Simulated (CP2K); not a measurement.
**Zr2CN under changes of volume**

One of the cells (12.590 Å³/atom); the others are scaled copies at fixed shape and fractional positions:

```
Zr N C
1.0
     5.69851    0.00000    0.00000
     4.74880    3.14991    0.00000
     4.74880    1.43178    2.80569
Zr N C
2 1 1
Direct
  0.25093 0.25093 0.25093
  0.74907 0.74907 0.74907
  0.50000 0.50000 0.50000
  0.00000 0.00000 0.00000
```

The cell comes from a database or a generator and needn't be the stable form of this composition.

```yaml
Program: CP2K 2026.2
Functional: PBEsol
Potentials_or_basis: POTENTIAL_UZH Zr GTH-PBE-q12, N GTH-PBE-q5, C GTH-PBE-q4; TZVP-MOLOPT-PBE-GTH basis
Density_cutoff: 6123 eV
k_mesh: 9 × 9 × 9
Occupations: fermi-dirac, width 0.05 eV
Spin: no spin polarisation
```

```tsv
volume (Å³/atom)	energy over the lowest point (meV/atom)	pressure (GPa)	largest force (eV/Å)
11.835	24.79	14.1	0.339
12.087	?	?	?
12.339	0.00	2.2	0.210
12.590	0.54	-2.8	0.151
12.842	8.60	-7.3	0.095
13.094	23.43	-11.4	0.043
13.346	44.37	-15.1	0.006
```

Task: What does the run at 12.087 Å³/atom give?

Result: Energy over the lowest point 7.68 meV/atom; pressure 7.8 GPa; largest force 0.273 eV/Å.

Worked out: A Birch-Murnaghan fit of order 3 (a polynomial in V^(-2/3)) to the other rows has its minimum at 12.45 Å³/atom with B0 = V·E''(V) = 250 GPa and B' = 4.1 at fixed shape and positions, which overstates the stiffness. It gives 7.77 meV/atom at 12.087 Å³/atom, against the run's 7.68, and -dE/dV = 7.8 GPa, against 7.8.

Energies are extrapolated to zero smearing.

Caveats: the potentials were made for another functional, which shifts forces and pressure; the basis of atomic orbitals isn't converged, which shifts pressures, moduli and gaps.

Cost: 7 timed runs behind this (PBEsol single point; inputs of 4 atoms) took 2.4 to 4.9 min of wall time each (median 3.4 min), on 3 MPI ranks of Arm Neoverse V1. Launch command: `OMP_NUM_THREADS=1 mpirun -n 3 cp2k.psmp -i zr2cn_eos.inp -o zr2cn_eos.out`. The hosts were shared, so the times are rough.
